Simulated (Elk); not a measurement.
# HgS (Fm-3m) in Elk: settings compared

One crystal, HgS, is run at these levels: PBEsol+D3, PBEsol+D3(BJ), PBEsol+D4; tasks: equation of state.

Everything below comes from runs of Elk 11.2.3 (patched build). Logs are shortened: lines on timing, memory, paths and dates and some standing lists are left out, and cuts for length are marked.

**1. The crystal as given**

It takes space group Fm-3m (No. 225, cubic). The conventional cell has a = 5.582 Å, b = 5.582 Å, c = 5.582 Å, α = 90.00°, β = 90.00°, γ = 90.00°. Hg (site symmetry m-3m) has 6 S at 2.79 Å as nearest neighbours. Around S (site symmetry m-3m) lie 6 Hg at 2.79 Å.

Measurements of this composition are mostly on another form, of space group No. 152.

**2. Equation of state, PBEsol+D3**

Input file run.py:

```python
from ase import Atoms
from dftd3.ase import DFTD3
from dftd4.ase import DFTD4
from ase.calculators.elk import ELK, ElkProfile

atoms = Atoms(['Hg', 'S'],
              cell=[[0.0000000000, 2.7907650000, 2.7907650000],
                    [2.7907650000, 0.0000000000, 2.7907650000],
                    [2.7907650000, 2.7907650000, 0.0000000000]],
              scaled_positions=[[0.0000000000, 0.0000000000, 0.0000000000],
                                [0.5000000000, 0.5000000000, 0.5000000000]],
              pbc=True)
params = {
    'tasks': [[0]],
    'xctype': 22,
    'ngridk': [6, 6, 6],
    'rgkmax': 10.0,
    'gmaxvr': 20.0,
    'lmaxapw': 10,
    'lmaxo': 8,
    'nrmtscf': 1.5,
    'nxlo': 2,
    'lorbcnd': True,
    'nempty': 8,
    'epspot': 1e-06,
    'epsengy': 1e-05,
    'maxscl': 120,
    'stype': 3,
    'swidth': 0.001837466,
    'tforce': True,
}
atoms.calc = ELK(profile=ElkProfile(command="elk", sppath="./"), directory=".", **params)
print("forces (eV/A)")
print(atoms.get_forces().round(5))
print("energy (eV)", atoms.get_potential_energy())
for name, calc in [('D3', DFTD3(method='pbesol', damping='d3zero')), ('D3(BJ)', DFTD3(method='pbesol', damping='d3bj')), ('D4', DFTD4(method='pbesol'))]:
    copy = atoms.copy()
    copy.calc = calc
    print("dispersion", name, "energy (eV)", copy.get_potential_energy())
print("Fermi level (eV)", atoms.calc.get_fermi_level())
```

Potentials or basis: APW+lo converged.

On the command line:

```sh
$ OMP_NUM_THREADS=2 python run.py
```

standard output:

```text
volume (A^3/atom)  free energy (eV/atom)
20.43138  -272862.871498
20.86609  -272862.861871
21.30080  -272862.848333
21.73551  -272862.831353
22.17022  -272862.811405
22.60493  -272862.788892
23.03964  -272862.764129
```

output_name:

```text
standard output
```

Run time: 3 min. Hardware: 2 threads of Arm Neoverse V2, shared host.

What came out:

* Equilibrium volume: 19.78 Å³/atom (rough: see the caveat)
* Bulk modulus: 93 GPa (rough)

Energy against volume, from the lowest point:
```tsv
volume (Å³/atom)	energy (meV/atom)
20.431	0.00
20.866	9.63
21.301	23.16
21.736	40.14
22.170	60.09
22.605	82.61
23.040	107.37
```

Caveat: the minimum lies near or beyond the end of the volumes run. The run has no spin-orbit coupling, so splittings on Hg are missing.

**3. Equation of state, PBEsol+D3(BJ)**

run.py is that of step 2.

Potentials or basis: APW+lo converged.

On the command line:

```sh
$ OMP_NUM_THREADS=2 python run.py
```

standard output:

```text
volume (A^3/atom)  free energy (eV/atom)
20.43138  -272862.916857
20.86609  -272862.905939
21.30080  -272862.891402
21.73551  -272862.873670
22.17022  -272862.853174
22.60493  -272862.830278
23.03964  -272862.805258
```

output_name:

```text
standard output
```

Run time: 3 min. Hardware: 2 threads of Arm Neoverse V2, shared host.

What came out:

- Equilibrium volume: 19.61 Å³/atom (rough: see the caveat)
- Bulk modulus: 89 GPa (rough)

Energy against volume, from the lowest point:
| volume (Å³/atom) | energy (meV/atom) |
| --- | --- |
| 20.431 | 0.00 |
| 20.866 | 10.92 |
| 21.301 | 25.45 |
| 21.736 | 43.19 |
| 22.170 | 63.68 |
| 22.605 | 86.58 |
| 23.040 | 111.60 |

Caveat: the minimum lies near or beyond the end of the volumes run. The run has no spin-orbit coupling, so splittings on Hg are missing.

**4. Equation of state, PBEsol+D4**

run.py is that of step 3.

On the command line:

```sh
$ OMP_NUM_THREADS=2 python run.py
```

Wall time 3 min (2 threads of Arm Neoverse V2, shared host).

Results (log left out):

```
Equilibrium volume : 19.87 Å³/atom (rough: see the caveat)
Bulk modulus       : 86 GPa (rough)
```

Energy against volume, from the lowest point:
```
volume (Å³/atom)  energy (meV/atom)
          20.431               0.00
          20.866               8.16
          21.301              20.06
          21.736              35.29
          22.170              53.40
          22.605              74.02
          23.040              96.86
```

Caveat: the minimum lies near or beyond the end of the volumes run.
